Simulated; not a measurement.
Crystal: Ta2CN.

```
CELL_PARAMETERS angstrom
3.14677 0.00000 0.00000
0.00000 3.14677 0.00000
0.00000 0.00000 4.45770
ATOMIC_POSITIONS crystal
Ta 0.50000 0.50000 0.50000
Ta 0.00000 0.00000 0.00000
N 0.50000 0.50000 0.00000
C 0.00000 0.00000 0.50000
```

The cell comes from a database or a generator and needn't be the stable form of this composition.

* Program: an electronic-structure code
* Task: relaxation of cell and atoms
* Functional: PBEsol
* Dispersion: D4
* Potentials or basis: built-in PAW
* Cutoff: 420 eV (not typed: the program's choice for these potentials)
* k mesh: 8 × 8 × 6
* Occupations: fermi-dirac, width 0.05 eV
* Spin: no spin polarisation

At the start: volume 11.04 Å³/atom.

**Question.** How do energy, volume and symmetry change on relaxing?

**Answer.** It ends after 7 steps and the volume is 10.62 Å³/atom (-3.8 %); space group P4/mmm (No. 123, to 0.05 Å).

Step by step:
```
step  energy change (eV)  largest force (eV/Å)  volume (Å³)
   1              0.0000                0.0000        44.14
   2             -0.0495                0.0000        41.53
   3             -0.0717                0.0000        42.55
   4             -0.0719                0.0000        42.49
   5             -0.0685                0.0000        42.49
   6             -0.0685                0.0000        42.47
   7             -0.0685                0.0000        42.47
```

Final structure:
```
Ta N C
1.0
     3.10732    0.00000    0.00000
     0.00000    3.10732    0.00000
     0.00000    0.00000    4.39857
Ta N C
2 1 1
Direct
  0.50000 0.50000 0.50000
  0.00000 0.00000 0.00000
  0.50000 0.50000 0.00000
  0.00000 0.00000 0.50000
```

Caveat: the plane-wave basis is chosen anew once the cell has moved, so the energies of steps on either side of that aren't comparable; the pressure holds a Pulay correction of +0.4 GPa for the finite cutoff; pairwise dispersion overbinds metals, which lowers pressure and volume; the PAW data sets come from PBE, with cores solved anew for the run's functional, which leaves a small shift of forces and pressure.

Time and hardware: the PBEsol+D4 cell relaxation behind this (4 atoms in its input) took 48 s on 2 threads of Intel Xeon at 2.5 GHz (Skylake/Cascade Lake), with a peak memory of 0.4 GiB. Launch command: `dft run input.yaml --threads 2 --pin off --max-ram 5632MiB --backend cpu --events-out ev --progress --plain --runs-dir out`. The host was shared, so the time is rough. The program was a development build.
